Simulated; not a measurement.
# VO2: from the listed structure to its properties, part 2 of 4

The task, for VO2: find the equilibrium cell and compute bands, density of states and charges.

DFT r2SCAN, scalar-relativistic, plane waves, PAW.

**3. The relaxation**

The COD entry's cell or inner coordinates are ideal or old and differ from later refinements, so a difference from it is no clean test against experiment.

The input, input.yaml:

```yaml
crystal:
  lattice:
    - [4.53, 0.0, 0.0]
    - [0.0, 4.53, 0.0]
    - [0.0, 0.0, 2.869]
  atoms:
    - { symbol: V, position: [0.0, 0.0, 0.0], spin: 0.98 }
    - { symbol: V, position: [0.5, 0.5, 0.5], spin: 0.98 }
    - { symbol: O, position: [0.305, 0.305, 0.0] }
    - { symbol: O, position: [0.195, 0.805, 0.5] }
    - { symbol: O, position: [0.695, 0.695, 0.0] }
    - { symbol: O, position: [0.805, 0.195, 0.5] }
basis:
  ecutwfc: 500
kpoints:
  mp_grid: { grid: [8, 8, 12] }
hamiltonian:
  xc: r2scan
scf:
  occupations: { method: gaussian, width: 0.1 }
output:
  forces: true
  stress: true
  eigenvalues: true
  populations: true
  write_density: true
  write_potential: true
  elf: true
  volumetric_format: npy
magnetization:
  spin_polarized: true
relax:
  adjacent_minimum: "off"
  f_tol: 0.005
  max_steps: 80
  cell: { stress_tol: 0.05 }
```

Launch:

```
dft run input.yaml --threads 2 --pin off --max-ram 5120MiB --backend cpu --events-out ev --progress --plain --runs-dir out
```

What it wrote:

```text
Warning: RAYON_NUM_THREADS=2 ignored (pool sized by the plan → 2); use --threads N
Engine: dft, aarch64-unknown-linux-gnu
Pseudopotentials: kind: paw
Pseudopotential: V, paw, valence charge 13, recommended cutoff 500 eV (meta_gga), V.paw
Pseudopotential: O, paw, valence charge 6, recommended cutoff 500 eV (meta_gga), O.paw
Functional definition: r2SCAN
  parameter k0 = 0.174
  parameter k1 = 0.065
  parameter a1 = 4.9479
  exchange = r2scan_x(k0 = k0, k1 = k1, a1 = a1)
  correlation = r2scan_c
Crystal: 6 atoms, lattice volume = 58.874 Å³
Basis set: ecut = 500 eV, 1527 PW (Γ), exchange–correlation on 144×144×96 points (64 copies of the dense FFT grid, shifted against one another)
Bands: 32, of which v1, the nominal top of the filled ones, is band 25 counted from 1 (24 counted from 0)
Symmetry: 16 space group operations
Space group: P42/mnm (ITA 136), of the structure as read, at distance tolerance 3.9e-5 Å
Magnetic group: BNS 136.495 (UNI 1155), of the structure as read, at distance tolerance 3.9e-5 Å
k-points: 105 of 768
Non-local potential: V, projectors of the file, l = 0: 3, l = 1: 2, l = 2: 3, l = 3: 1
Non-local potential: O, projectors of the file, l = 0: 2, l = 1: 2, l = 2: 1
PAW form: soft (Blöchl's): semilocal exchange-correlation on the pseudo side does not see the compensation charge
PAW frozen core: V, regenerated for the run's functional (the file was generated under x = pbe(κ = 0.804, μ = 0.2195149727645171), c = pbe(β = 0.06672455060314922))
PAW frozen core: O, regenerated for the run's functional (the file was generated under x = pbe(κ = 0.804, μ = 0.2195149727645171), c = pbe(β = 0.06672455060314922))
PAW one-centre angular grid: V, 590 points (default); XC on 160 Gauss nodes
PAW one-centre angular grid: O, 302 points (default); XC on 160 Gauss nodes
Initial density: superposition of atomic densities (chi_scale 0.1, normalization cell, long waves kept (reshape's long-wave potential 0.00 eV rms))
Starting moments: Σ|m| = 1.96 μB on 2 of 6 sites
Initial wavefunctions: pseudopotential atomic-orbital guess
Functional: x = r2scan, c = r2scan; τ floored in thin density (d = 2e-4 eV/Å³)
SCF iter   1: F=—  HF=-8114.268384 eV  |F-HF|=—  |Δ(HF+E_count)|=         —  Δρ=3.96e-2 (↑2.94e-2 ↓3.96e-2)  dr2=2.21e0  dr2_τ=1.40e-1  dr2_m=1.11e-1  M=2.000 μB ∫|m|=2.235 μB  β_m=1.00  ethr=3.10e-3  ⟨swp⟩=5.8  Hψ=23495  notcnv=0
Mixer restart at iter 1: flushing history
preconditioner: auto → Kerker (q_TF=auto, 2.655 Å⁻¹)  [metal: Δε(μ)=0.004 eV  Ē_g=10.578 eV  σ=0.100 eV  W_gap=0.03  n_scr=18 (ndim 8)  ℏωp=28.2 eV  f_vac=0.000  D(μ)=3.83/eV (n_scr^D=38)]
spin=Collinear: Kerker preconditioning applied to the charge; magnetization (m = ρ↑ − ρ↓) channel mixes plain (no charge-response kernel on spin).
SCF iter   2: F=—  HF=-8113.690168 eV  |F-HF|=—  |Δ(HF+E_count)|=   5.78e-1  Δρ=2.20e-2 (↑2.11e-2 ↓2.20e-2)  dr2=8.97e-1  dr2_τ=1.47e-2  dr2_m=7.67e-3  M=2.000 μB ∫|m|=2.362 μB  β_m=1.00  ethr=3.10e-3  ⟨swp⟩=3.0  Hψ=13717  notcnv=0  defer=208  κ⁻¹=1.0e0(r=1)
SCF iter   3: F=—  HF=-8113.571035 eV  |F-HF|=—  |Δ(HF+E_count)|=   1.19e-1  Δρ=1.60e-2 (↑1.60e-2 ↓1.50e-2)  dr2=4.68e-1  dr2_τ=7.36e-3  dr2_m=1.56e-3  M=2.000 μB ∫|m|=2.484 μB  β_m=1.00  ethr=1.79e-3  ⟨swp⟩=2.0  Hψ=7876  notcnv=0  defer=208  κ⁻¹=7.9e-2(r=2)
SCF iter   4: F=—  HF=-8113.739574 eV  |F-HF|=—  |Δ(HF+E_count)|=   1.69e-1  Δρ=1.03e-2 (↑1.03e-2 ↓9.46e-3)  dr2=2.34e-1  dr2_τ=2.27e-3  dr2_m=6.62e-4  M=2.000 μB ∫|m|=2.578 μB  β_m=1.00  ethr=9.37e-4  ⟨swp⟩=2.0  Hψ=9756  notcnv=0  defer=214  κ⁻¹=2.9e-2(r=3)
SCF iter   5: F=—  HF=-8113.559740 eV  |F-HF|=—  |Δ(HF+E_count)|=         —  Δρ=7.05e-3 (↑7.05e-3 ↓5.76e-3)  dr2=5.73e-2  dr2_τ=1.84e-3  dr2_m=4.90e-4  M=2.000 μB ∫|m|=2.700 μB  β_m=1.00  ethr=4.68e-4  ⟨swp⟩=2.5  Hψ=13316  notcnv=0  defer=214
Mixer restart at iter 5: flushing history
SCF iter   6: F=—  HF=-8113.659440 eV  |F-HF|=—  |Δ(HF+E_count)|=   9.97e-2  Δρ=3.89e-3 (↑3.89e-3 ↓3.82e-3)  dr2=2.17e-2  dr2_τ=4.94e-4  dr2_m=3.11e-5  M=2.000 μB ∫|m|=2.695 μB  β_m=1.00  ethr=1.15e-4  ⟨swp⟩=2.0  Hψ=9611  notcnv=0  defer=262  κ⁻¹=1.0e0(r=1)
SCF iter   7: F=—  HF=-8113.748464 eV  |F-HF|=—  |Δ(HF+E_count)|=   8.90e-2  Δρ=2.10e-3 (↑2.10e-3 ↓1.94e-3)  dr2=9.48e-3  dr2_τ=1.06e-4  dr2_m=2.85e-5  M=2.000 μB ∫|m|=2.698 μB  β_m=1.00  ethr=4.34e-5  ⟨swp⟩=2.0  Hψ=10491  notcnv=0  defer=270  κ⁻¹=2.6e-2(r=2)
SCF iter   8: F=—  HF=-8113.776264 eV  |F-HF|=—  |Δ(HF+E_count)|=   2.78e-2  Δρ=1.54e-3 (↑1.54e-3 ↓1.37e-3)  dr2=5.80e-3  dr2_τ=4.23e-5  dr2_m=1.93e-5  M=2.000 μB ∫|m|=2.703 μB  β_m=1.00  ethr=1.90e-5  ⟨swp⟩=1.7  Hψ=7113  notcnv=0  defer=270  κ⁻¹=1.2e-2(r=3)
SCF iter   9: F=—  HF=-8113.772153 eV  |F-HF|=—  |Δ(HF+E_count)|=   4.11e-3  Δρ=7.29e-4 (↑7.29e-4 ↓6.60e-4)  dr2=7.45e-4  dr2_τ=1.13e-5  dr2_m=1.65e-5  M=2.000 μB ∫|m|=2.705 μB  β_m=1.00  ethr=1.16e-5  ⟨swp⟩=2.0  Hψ=11919  notcnv=0  defer=270  κ⁻¹=2.0e-3(r=4)
SCF iter  10: F=—  HF=-8113.779023 eV  |F-HF|=—  |Δ(HF+E_count)|=   6.87e-3  Δρ=3.77e-4 (↑3.77e-4 ↓3.68e-4)  dr2=2.05e-4  dr2_τ=3.19e-6  dr2_m=5.19e-7  M=2.000 μB ∫|m|=2.699 μB  β_m=1.00  ethr=1.49e-6  ⟨swp⟩=2.4  Hψ=10430  notcnv=0  defer=270  κ⁻¹=1.0e-3(r=5)
SCF iter  11: F=—  HF=-8113.783234 eV  |F-HF|=—  |Δ(HF+E_count)|=   4.21e-3  Δρ=2.12e-4 (↑2.03e-4 ↓2.12e-4)  dr2=5.80e-5  dr2_τ=1.20e-6  dr2_m=1.83e-7  M=2.000 μB ∫|m|=2.696 μB  β_m=1.00  ethr=4.10e-7  ⟨swp⟩=2.0  Hψ=11311  notcnv=0  defer=270  κ⁻¹=2.9e-4(r=6)
SCF iter  12: F=—  HF=-8113.783690 eV  |F-HF|=—  |Δ(HF+E_count)|=   4.56e-4  Δρ=1.48e-4 (↑1.48e-4 ↓1.40e-4)  dr2=2.63e-5  dr2_τ=6.04e-7  dr2_m=1.17e-7  M=2.000 μB ∫|m|=2.696 μB  β_m=1.00  ethr=1.16e-7  ⟨swp⟩=2.2  Hψ=10686  notcnv=0  defer=270  κ⁻¹=7.7e-5(r=7)
SCF iter  13: F=—  HF=-8113.783848 eV  |F-HF|=—  |Δ(HF+E_count)|=   1.58e-4  Δρ=4.67e-5 (↑4.16e-5 ↓4.67e-5)  dr2=1.70e-6  dr2_τ=9.27e-8  dr2_m=1.77e-7  M=2.000 μB ∫|m|=2.695 μB  β_m=1.00  ethr=5.25e-8  ⟨swp⟩=2.0  Hψ=11329  notcnv=0  defer=270  κ⁻¹=7.2e-6(r=8)
SCF iter  14: F=—  HF=-8113.783864 eV  |F-HF|=—  |Δ(HF+E_count)|=   1.54e-5  Δρ=2.46e-5 (↑2.46e-5 ↓2.09e-5)  dr2=5.19e-7  dr2_τ=2.46e-8  dr2_m=1.07e-8  M=2.000 μB ∫|m|=2.695 μB  β_m=1.00  ethr=3.41e-9  ⟨swp⟩=2.0  Hψ=11363  notcnv=0  defer=270  κ⁻¹=4.4e-6(r=8)
SCF iter  15: F=—  HF=-8113.783866 eV  |F-HF|=—  |Δ(HF+E_count)|=   2.04e-6  Δρ=1.49e-5 (↑1.49e-5 ↓1.10e-5)  dr2=2.45e-7  dr2_τ=7.09e-9  dr2_m=9.98e-9  M=2.000 μB ∫|m|=2.695 μB  β_m=1.00  ethr=1.04e-9  ⟨swp⟩=2.0  Hψ=9809  notcnv=0  defer=270  κ⁻¹=8.4e-6(r=8)
SCF iter  16: F=—  HF=-8113.783867 eV  |F-HF|=—  |Δ(HF+E_count)|=   7.88e-7  Δρ=6.74e-6 (↑6.74e-6 ↓5.55e-6)  dr2=4.70e-8  dr2_τ=1.04e-9  dr2_m=1.89e-9  M=2.000 μB ∫|m|=2.695 μB  β_m=1.00  ethr=4.90e-10  ⟨swp⟩=2.5  Hψ=11584  notcnv=0  defer=270  κ⁻¹=3.6e-6(r=8)
SCF iter  17: F=—  HF=-8113.783867 eV  |F-HF|=—  |Δ(HF+E_count)|=   3.77e-7  Δρ=3.76e-6 (↑3.76e-6 ↓3.21e-6)  dr2=1.15e-8  dr2_τ=4.36e-10  dr2_m=2.75e-10  M=2.000 μB ∫|m|=2.695 μB  β_m=1.00  ethr=9.40e-11  ⟨swp⟩=2.1  Hψ=9663  notcnv=0  defer=270  κ⁻¹=3.1e-6(r=8)
SCF iter  18: F=-8113.783867 eV  HF=-8113.783867 eV  |F-HF|=9.42e-9  |Δ(HF+E_count)|=   4.94e-7  Δρ=3.36e-6 (↑3.36e-6 ↓2.19e-6)  dr2=1.64e-8  dr2_τ=1.47e-10  dr2_m=3.90e-10  M=2.000 μB ∫|m|=2.695 μB  ethr=2.31e-11  ⟨swp⟩=8.3  Hψ=38111  notcnv=0
the search or the solves at the SCF's close seem to have found levels that the self-consistency loop had missed (the run counts 2). By its estimate they hold under 1e-12 electrons; where the run keeps them, the occupations were computed again with them
SCF 1 converged in 18 iterations: F = -8113.783867 eV  dr2 = 1.64e-8
relax step   1: F+E_penalty+E_count = -8113.78386737 eV  Δ(F+E_penalty+E_count) = +0.000e0 eV  max|allowed force component| = 2.273e-1 eV/Å  Δτ_max = 0.0000 Å  P = -0.874 GPa  Ω = 58.874 Å³  (18 SCF iters, dr2 threshold 1.00e-7 eV, accepted)
[... from here on, the SCF cycles and remarks between the steps are left out ...]
relax step   2: F+E_penalty+E_count = -8113.80537417 eV  Δ(F+E_penalty+E_count) = -2.151e-2 eV  max|allowed force component| = 1.506e-1 eV/Å  Δτ_max = 0.0132 Å  P = -0.575 GPa  Ω = 58.724 Å³  energy of the carried Pulay correction = +1.175e-4 eV  (10 SCF iters, dr2 threshold 6.00e-7 eV, accepted)
relax step   3: F+E_penalty+E_count = -8113.81334162 eV  Δ(F+E_penalty+E_count) = -7.967e-3 eV  max|allowed force component| = 2.619e-2 eV/Å  Δτ_max = 0.0153 Å  P = +0.498 GPa  Ω = 58.271 Å³  energy of the carried Pulay correction = +4.740e-4 eV  (10 SCF iters, dr2 threshold 6.00e-7 eV, accepted)
relax step   4: F+E_penalty+E_count = -8113.81324118 eV  Δ(F+E_penalty+E_count) = +1.004e-4 eV  max|allowed force component| = 2.442e-2 eV/Å  Δτ_max = 0.0028 Å  P = -0.731 GPa  Ω = 58.489 Å³  energy of the carried Pulay correction = +3.019e-4 eV  (8 SCF iters, dr2 threshold 6.00e-7 eV, accepted)
relax step   5: F+E_penalty+E_count = -8113.81378366 eV  Δ(F+E_penalty+E_count) = -5.425e-4 eV  max|allowed force component| = 2.384e-3 eV/Å  Δτ_max = 0.0016 Å  P = +0.043 GPa  Ω = 58.336 Å³  energy of the carried Pulay correction = +4.228e-4 eV  (8 SCF iters, dr2 threshold 6.00e-7 eV, accepted)
relax step   6: F+E_penalty+E_count = -8113.81378095 eV  Δ(F+E_penalty+E_count) = +2.710e-6 eV  max|allowed force component| = 2.845e-4 eV/Å  Δτ_max = 0.0002 Å  P = +0.000 GPa  Ω = 58.344 Å³  energy of the carried Pulay correction = +4.166e-4 eV  (7 SCF iters, dr2 threshold 8.64e-9 eV, accepted)
relax step   7: F+E_penalty+E_count = -8113.81334629 eV  Δ(F+E_penalty+E_count) = +4.347e-4 eV  max|allowed force component| = 2.786e-4 eV/Å  Δτ_max = 0.0000 Å  P = +0.004 GPa  Ω = 58.344 Å³  stress off target by 6.20e-3 GPa  SCF on the basis re-selected at this cell (its energy is not comparable with the rows above)  (10 SCF iters)
basis re-selected at this cell: Δ(F+E_penalty+E_count) = +4.347e-4 eV, ΔP = +0.004 GPa vs the last step (what re-selecting the basis moved, of the pressure what is left beyond the Pulay correction that the steps carried, after the strain that the cell walked since its last selection, with what the two solves' SCF thresholds leave and, on support functions, any second-order correction that the steps lacked; it is no measure of the basis error at this ecutwfc). This SCF's stress stands 6.20e-3 GPa from its target on what of the cell is left free (relax.cell.stress_tol is 5.00e-2 GPa) and its largest allowed force component is 2.79e-4 eV/Å (relax.f_tol is 5.00e-3 eV/Å): within both
SCF converged after 10 iterations
Stability not checked: this state was not tested for a lower state beside it, because the mixer in use, unlike msr1, does not test its closes by its own steps (another_mixer; see scf.mixing.algorithm and scf.lower_state_search)
Magnetization: 2.0000 μB (26.0000 up, 24.0000 down)
Absolute magnetization: 2.6839 μB (∫|ρ↑−ρ↓|, with the PAW one-centre terms)
Spin contamination: 0.0740 ħ² per cell (⟨S²⟩ above its minimum at these occupations)
Per-site moments (μB) at R_I (Å): [(0.8880082810610369, 0.7876527479695326), (0.8880082810610367, 0.7876527479695324), (-0.07779661742651611, 0.7876527479695326), (-0.07779661742651593, 0.7876527479695326), (-0.07779661742651599, 0.7876527479695324), (-0.07779661742651596, 0.7876527479695326)]
Free energy (F): -8113.813346 eV
Harris-Foulkes:  -8113.813346 eV  (|F-HF|=4.55e-12)
Internal energy: -8113.799622 eV  (E = F + TS)
E sigma→0 (E₀):  -8113.806484 eV
Entropy (-TS):   -0.013725 eV (-2.287 meV/atom)
Fermi energy:    10.882592 eV
--- Per-component energies (eV) ---
  E_band       = -489.313179
  E_kinetic    = 1375.842083
  E_local      = -3539.748886  (includes V_loc(G=0)·N_el)
  E_nonlocal   = 89.345410
  E_hartree    = 1435.448364
  E_xc         = -547.399178
  E_vxc        = -791.367134  (∫ρ·V_xc dr)
  E_paw        = -2876.183986  (= ΣΔE_a)
  E_vpaw       = -545.676206  (= ΣTr[D̂ρ^β])
  E_aug_tail   = 0.004593  (compensation charges beyond the density's cutoff)
  E_vtau       = 51.390311  (kinetic-family band-sum trace: ∫τ·v_τ [+ j·A + Jᵃ·Aᵃ] dr)
  E_ewald      = -4050.448696
  E_core_change = -0.659325  (= ΣΔE_core)
  E_smearing   = -0.013725  (= −TS)
  E_closure    = -0.000000  (closes the sum)
  Σ components = -8113.813346   (vs F -8113.813346, Δ=0.00e0)
--- Forces (eV/Å), atoms counted from 1 ---
  atom   1  V     -0.00000000    -0.00000000     0.00000000
  atom   2  V      0.00000000     0.00000000     0.00000000
  atom   3  O      0.00027859     0.00027859     0.00000000
  atom   4  O     -0.00027859     0.00027859     0.00000000
  atom   5  O     -0.00027859    -0.00027859     0.00000000
  atom   6  O      0.00027859    -0.00027859     0.00000000
  max |Σ_I F_I| component: 3.47e-18 eV/Å
--- Stress (GPa, compression-positive) ---
        0.002238       0.000000       0.000000
        0.000000       0.002238       0.000000
        0.000000       0.000000       0.006202
  P = ⅓ Tr σ = 0.0036 GPa (0.036 kbar)
--- Band table (eV; the first three rows and the last of 210) ---
  k-point 0 ↑: bands = ["-57.8596", "-57.8498", "-30.5762", "-30.5762", "-30.4694", "-30.4694", "-30.4401", "-30.4184", "-10.2656", "-8.8077", "-8.2767", "-8.2767", "2.8847", "3.5171", "3.8859", "5.2634", "5.2634", "6.3698", "6.3698", "7.3346", "8.7787", "8.9476", "8.9476", "9.3894", "9.8741", "10.2904", "10.3847", "10.3847", "10.7374", "12.9648", "13.0623", "15.3486"]
[... 3 lines left out ...]
--- Relaxed structure (6 steps of the walk, 6 accepted, 1 SCFs on fresh bases) ---
  F+E_penalty+E_count = -8113.81334629 eV   max|allowed force component| = 2.786e-4 eV/Å   (the final SCF, on the basis selected at the relaxed cell)
  cell:  # Å, volume = 58.3436 Å³
    - [4.540626565829979, 2.4529071148144747e-35, 0.0]
    - [2.4529071148144747e-35, 4.540626565829979, 0.0]
    - [0.0, 0.0, 2.8298405835707405]
  atoms:
    - { symbol: V, position: [2.233823460602952e-19, -1.047104747157633e-19, 0.0] }
    - { symbol: V, position: [0.5, 0.5, 0.5] }
    - { symbol: O, position: [0.30032405017932917, 0.30032405017932917, 0.0] }
    - { symbol: O, position: [0.1996759498206709, 0.8003240501793292, 0.5] }
    - { symbol: O, position: [0.6996759498206708, 0.6996759498206708, 0.0] }
    - { symbol: O, position: [0.8003240501793292, 0.1996759498206709, 0.5] }
--- Löwdin populations: 6 sites ---
  site symbol       q [e]    m [muB]
     0      V     11.5666     1.1882
     1      V     11.5666     1.1882
     2      O      6.6756    -0.0986
     3      O      6.6756    -0.0986
     4      O      6.6756    -0.0986
     5      O      6.6756    -0.0986
  spilling = 0.003286 (of n_electrons = 50.000000)
```

It took 3.8 min on 2 threads of Arm Neoverse V2, shared host; peak memory 0.77 GiB.

The steps of the relaxation:

```
step  E - E(step 1) (eV/cell)  largest force component (eV/Å)  pressure (GPa)  volume (Å³)
   1                   0.0000                          0.2273           -0.87        58.87
   2                  -0.0215                          0.1506           -0.57        58.72
   3                  -0.0295                          0.0262            0.50        58.27
   4                  -0.0294                          0.0244           -0.73        58.49
   5                  -0.0299                          0.0024            0.04        58.34
   6                  -0.0299                          0.0003            0.00        58.34
   7                  -0.0295                          0.0003            0.00        58.34
```

Step 1 is the start. Step 7 repeats the geometry before it on a plane-wave basis chosen anew for that cell, so its energy need not be comparable with the rows above.

|  | before | after | change |
| --- | --- | --- | --- |
| a (Å) | 4.530 | 4.541 | +0.2 % |
| b (Å) | 4.530 | 4.541 | +0.2 % |
| c (Å) | 2.869 | 2.830 | -1.4 % |
| volume (Å³/atom) | 9.81 | 9.72 | -0.9 % |
| shortest distance (Å) | 1.902 | 1.909 | +0.4 % |
| space group (0.01 Å) | P4_2/mnm | P4_2/mnm | same |

The run keeps the 16 symmetry operations of the start, so it could not have lowered the symmetry.

By site:

| atom | moment in the atom's sphere (μB) | Löwdin electrons |
| --- | --- | --- |
| V1 | 0.89 | 11.57 |
| V2 | 0.89 | 11.57 |
| O3 | -0.08 | 6.68 |
| O4 | -0.08 | 6.68 |
| O5 | -0.08 | 6.68 |
| O6 | -0.08 | 6.68 |

The Löwdin counts miss 0.16 of the 50 electrons, which the atomic orbitals do not span, so they are no charges.

Density in a lattice plane of the grid's cell (edges 4.54 and 4.54 Å, at 0.000 of the third edge), which holds V and O.

Ten even steps from '0' (0.04 e/Å³) to '9' (16.50 e/Å³):
```
864200000000000000000246
432100000000000000000123
110000000000000000000001
000000000000000112110000
000000000000001233321000
000000000000001344321000
000000000000001233320000
000000000000000122110000
000000000000000000000000
000000000000000000000000
000000000000000000000000
000001122100000000000000
000002333210000000000000
000012344310000000000000
000012333210000000000000
000001121100000000000000
110000000000000000000001
432100000000000000000123
864200000000000000000246
985200000000000000000258
```
Columns run along the first of these edges and rows up along the second, over one cell in 24 and 20 even steps from the bottom left corner. Atoms in the plane (fractional): V at (0.00, 1.00), O at (0.30, 0.30), O at (0.70, 0.70).

ELF in the same plane.

Values, 12 rows by 12 columns:
```
0.76 0.72 0.25 0.06 0.03 0.02 0.09 0.41 0.57 0.35 0.18 0.68
0.38 0.25 0.08 0.06 0.03 0.04 0.39 0.76 0.82 0.81 0.45 0.18
0.07 0.06 0.06 0.04 0.03 0.10 0.60 0.80 0.58 0.64 0.81 0.35
0.07 0.03 0.03 0.03 0.03 0.13 0.59 0.78 0.48 0.58 0.82 0.57
0.03 0.02 0.04 0.10 0.13 0.10 0.34 0.71 0.78 0.80 0.76 0.41
0.01 0.09 0.39 0.60 0.59 0.34 0.15 0.34 0.59 0.60 0.39 0.09
0.03 0.41 0.76 0.80 0.78 0.71 0.34 0.10 0.13 0.10 0.04 0.02
0.07 0.57 0.82 0.58 0.48 0.78 0.59 0.13 0.03 0.03 0.03 0.03
0.07 0.35 0.81 0.64 0.58 0.80 0.60 0.10 0.03 0.04 0.06 0.06
0.38 0.18 0.45 0.81 0.82 0.76 0.39 0.04 0.03 0.06 0.08 0.25
0.76 0.68 0.18 0.35 0.57 0.41 0.09 0.02 0.03 0.06 0.25 0.72
0.65 0.76 0.38 0.07 0.07 0.03 0.01 0.03 0.07 0.07 0.38 0.76
```
Columns run along the first of these edges and rows up along the second, over one cell in 12 and 12 even steps from the bottom left corner. Atoms in the plane (fractional): V at (0.00, 1.00), O at (0.30, 0.30), O at (0.70, 0.70).

Both are smooth fields of the valence electrons: close to the nuclei they are not physical.

Spin density (up less down) in a lattice plane of the grid's cell (edges 4.54 and 4.54 Å, at 0.000 of the third edge), which holds V and O.

Ten even steps from ' ' (-0.15 e/Å³) to '@' (1.57 e/Å³):
```
##**==--......                      ......::--**
====--::......                        ........--
::::::......                                ....
..........                                  ....
........                                      ..
                                                
                                                
                                                
                                                
                                                
                                                
                                                
                                                
                                                
....                                      ......
......                                  ........
::....                                ......::::
==--........                        ......::--==
##**--::......                      ......--==**
@@%%++--......                      ......--++%%
```
Columns run along the first of these edges and rows up along the second, over one cell in 24 and 20 even steps from the bottom left corner. Atoms in the plane (fractional): V at (0.00, 1.00), O at (0.30, 0.30), O at (0.70, 0.70).

The highest ELF values outside the cores: 0.83 in the shell around O, 0.6 Å from O; 0.83 beside O, off the lines to its neighbours, 0.7 Å from O.

(Part 2 of 4 ends here.)
